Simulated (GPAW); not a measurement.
Input of a GPAW 26.7.0 run:

The input run.py:

```python
import numpy as np
from ase.dft.bandgap import bandgap
from ase.io import read, write
from gpaw import GPAW, PW
from gpaw.nlopt.matrixel import make_nlodata
from gpaw.nlopt.shg import get_shg
from gpaw.nlopt.shift import get_shift

atoms = read('POSCAR')

calc = GPAW(mode=PW(600),
            xc='PBE',
            kpts={'size': (5, 5, 3), 'gamma': True},
            occupations={'name': 'fermi-dirac', 'width': 0.001},
            nbands=43,
            convergence={'density': 1e-06},
            maxiter=150,
            txt='gpaw.txt')
atoms.calc = calc
energy = atoms.get_potential_energy()
calc.write('gs.gpw')
write('result.traj', atoms)
print(f'Energy: {energy:.6f} eV')
print('Fermi level:', round(calc.get_fermi_level(), 4), 'eV')
print(f'Gap: {bandgap(calc)[0]:.4f} eV, direct: {bandgap(calc, direct=True)[0]:.4f} eV')

dense = calc.fixed_density(kpts={'size': (6, 6, 4), 'gamma': True},
                           nbands=78, convergence={'bands': 72, 'eigenstates': 1e-7},
                           symmetry={'point_group': False}, txt='dense.txt')
dense.write('dense.gpw', mode='all')

nlodata = make_nlodata('dense.gpw', nf=72)
freqs = np.linspace(0, 8, 161)
shg, shift = [freqs], [freqs]
for pol in ['xxx', 'xxy']:
    chi = get_shg(nlodata, freqs=freqs, eta=0.05, pol=pol, gauge='lg', out_name=f'shg_{pol}.npy')[1] * 1e12  # pm/V
    sigma = get_shift(nlodata, freqs=freqs, eta=0.05, pol=pol, out_name=f'shift_{pol}.npy')[1] * 1e6  # uA/V^2
    shg += [chi.real, chi.imag]
    shift += [sigma.real]
    print(f'chi(2) {pol} at zero frequency: {chi[0].real:.3f} pm/V')
np.savetxt('shg.dat', np.array(shg).T, fmt='%.3f')
np.savetxt('shift.dat', np.array(shift).T, fmt='%.3f')
```

The input POSCAR:

```
ZrO2
1.0
   -0.1024745349     -2.6792361852     -2.5858158835
   -2.6888354321     -0.0937075470     -2.5945828714
    2.5553840604      2.5720857875     -4.9620068241
Zr O
2 4
Direct
    0.5038001100      0.4876747300      0.5160189100
    0.0001394400      0.0202298700      0.9884092400
    0.1321851500      0.1154783200      0.6181070600
    0.6182510400      0.6163540800      0.1336222800
    0.3945635700      0.3392730800      0.8700399700
    0.8510606800      0.9209899200      0.3738025500
```

Potentials or basis: GPAW PAW data sets (gpaw-data 1.2.1), pw.

Command:

```bash
$ OMP_NUM_THREADS=1 python run.py
```

Problem. What does it give for the band gap on the k mesh?

Solution. 2.96 eV, indirect (least direct gap 3.23 eV).

Caveat: independent particles: no local fields, no excitons, no shift of the gap; the long-wavelength limit can be off by several per cent where d states take part. A k mesh can miss the band edges.

Run time: a run of the GPAW calculation behind this (6 atoms in its input) took 17 min (wall time) on one thread of Arm Neoverse V1. The host was shared with other jobs.
